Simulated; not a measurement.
LiMg: a run of the program with trial settings.

```yaml
crystal:
  lattice:
    - [3.415326, 0.0, 0.0]
    - [0.0, 3.415326, 0.0]
    - [0.0, 0.0, 3.415326]
  atoms:
    - { symbol: Li, position: [0.964, 0.715, 0.468] }
    - { symbol: Mg, position: [1.464, 1.215, 0.968] }
basis:
  ecutwfc: 380
kpoints:
  mp_grid: { grid: [8, 8, 8] }
hamiltonian:
  xc: pbe
scf:
  occupations: { method: gaussian, width: 0.1 }
  n_extra_bands: 1
  eigensolver: { kind: davidson }
  convergence: { dr2_threshold: "1e-10 eV" }
  max_iter: 100
output:
  forces: true
  stress: true
  eigenvalues: true
```

Command:

```bash
dft run input.yaml --threads 1 --pin off --max-ram 1331MiB --backend cpu --events-out ev --progress --plain --runs-dir out
```

From the log (HF is the Harris–Foulkes energy, dr2 the density residual in eV):

```text
Warning: basis.ecutwfc = 380 eV is below the records' recommended 420 eV, and the density's cutoff is lower with it unless basis.ecutrho_ratio is high enough to keep the records' density cutoff: compare with a run at a higher cutoff
scf.n_extra_bands = 1 over 7 filled bands (N_el = 13.0): the run solves 8 bands
Pseudopotential: Li, paw, valence charge 3, recommended cutoff 420 eV (normal)
Pseudopotential: Mg, paw, valence charge 10, recommended cutoff 420 eV (normal)
Crystal: 2 atoms, lattice volume = 39.838 Å³
Basis set: ecut = 380 eV, 691 PW (Γ), exchange–correlation on 48×48×48 points (8 copies of the dense FFT grid, shifted against one another)
Bands: 8, of which v1, the nominal top of the filled ones, is band 7 counted from 1 (6 counted from 0)
Symmetry: 48 space group operations
Space group: Pm-3m (ITA 221), of the structure as read, at distance tolerance 3.4e-5 Å
k-points: 35 of 512
Initial density: superposition of atomic densities, corrected by the library's trained network
SCF iter   1: HF=-2128.613034 eV  Δρ=5.12e-4  dr2=8.89e-5
SCF iter   2: HF=-2128.622170 eV  Δρ=2.44e-4  dr2=1.94e-5
SCF iter   3: HF=-2128.622369 eV  Δρ=2.64e-5  dr2=3.45e-7
SCF iter   4: HF=-2128.622369 eV  Δρ=1.68e-5  dr2=1.24e-7
SCF iter   5: HF=-2128.622369 eV  Δρ=1.89e-6  dr2=1.90e-9
SCF iter   6: F=-2128.622369 eV  HF=-2128.622369 eV  Δρ=1.60e-7  dr2=8.86e-12
the search or the solves at the SCF's close seem to have found levels that the self-consistency loop had missed (the run counts 2). By its estimate they hold 5.37e-7 electrons. The energies and the density leave them out; if the run goes on with those levels, later outputs use occupations computed again with them
SCF 1 converged in 6 iterations: F = -2128.622369 eV  dr2 = 8.86e-12
  Residual-converged pass: ⟨swp⟩=3.7  max |occ|·‖R‖ = 2.1e-7 eV (tolerance 2.1e-7 eV) dr2=7.10e-12  dr2_onsite=4.06e-12  max |Δocc| = 5.9e-11
SCF converged after 6 iterations
Free energy (F): -2128.622369 eV
E sigma→0 (E₀):  -2128.620991 eV
Entropy (-TS):   -0.002756 eV (-1.378 meV/atom)
Fermi energy:    3.691912 eV
--- Forces (eV/Å), atoms counted from 1 ---
  atom   1  Li    -0.00000000    -0.00000000     0.00000000
  atom   2  Mg    -0.00000000     0.00000000     0.00000000
--- Stress (GPa, compression-positive) ---
        0.353602      -0.000000       0.000000
        0.000000       0.353602       0.000000
        0.000000       0.000000       0.353602
  P = ⅓ Tr σ = 0.3536 GPa (3.536 kbar)
```

Settings here are deliberately varied, not converged.

Of two timed runs behind this (PBE single point; inputs of 2 atoms), the shorter took 1.6 s of wall time and the longer 1.9 s, on one thread (processor not recorded). The program was a development build.
